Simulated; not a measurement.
# Band structure of SrHg

```
Sr Hg
1.0
     3.95500    0.00000    0.00000
     0.00000    3.95500    0.00000
     0.00000    0.00000    3.95500
Sr Hg
1 1
Direct
  0.50000 0.50000 0.50000
  0.00000 0.00000 0.00000
```

Atoms are numbered in the order listed.

The cell is COD entry 1523313, as deposited and not checked against the literature; nothing was relaxed.

Spin–orbit coupling is left out, though it moves levels of the heavy atoms by tenths of an eV or more.

The calculation used DFT, PBE, all-electron LAPW, scalar-relativistic.

Settings: a Γ-centred 8×8×8 k mesh, Fermi–Dirac smearing of 0.08 eV, basis error target 1 meV/atom, no spin polarisation.

Points in fractions of the reciprocal vectors of this cell: Γ (0, 0, 0), X (0, 0.5, 0), M (0.5, 0.5, 0), R (0.5, 0.5, 0.5). The path joins them by straight lines in the order Γ–X–M–Γ–R–X–R–M; legs that retrace an earlier one aren't tabulated. Energies are in eV from the Fermi level.

Is there a gap?

none: bands cross the Fermi level, a metal.

List the levels between -14 and 4 eV at the symmetry points.


Γ: -7.37 (×2), -7.04 (×3), -6.81, 1.59 (×2)
X: -7.30, -7.10 (×2), -7.08, -7.01, -4.69, -2.50, 1.66, 2.22 (×2)
M: -7.37, -7.26, -7.17 (×2), -6.80, -4.23, -0.02 (×2), 1.53
R: -7.21 (×3), -6.79 (×2), -2.47, -0.89 (×3)

Timing: the run behind this (2 atoms in its input) needed 11 s of wall time on one thread (processor not recorded). The program was a development build.
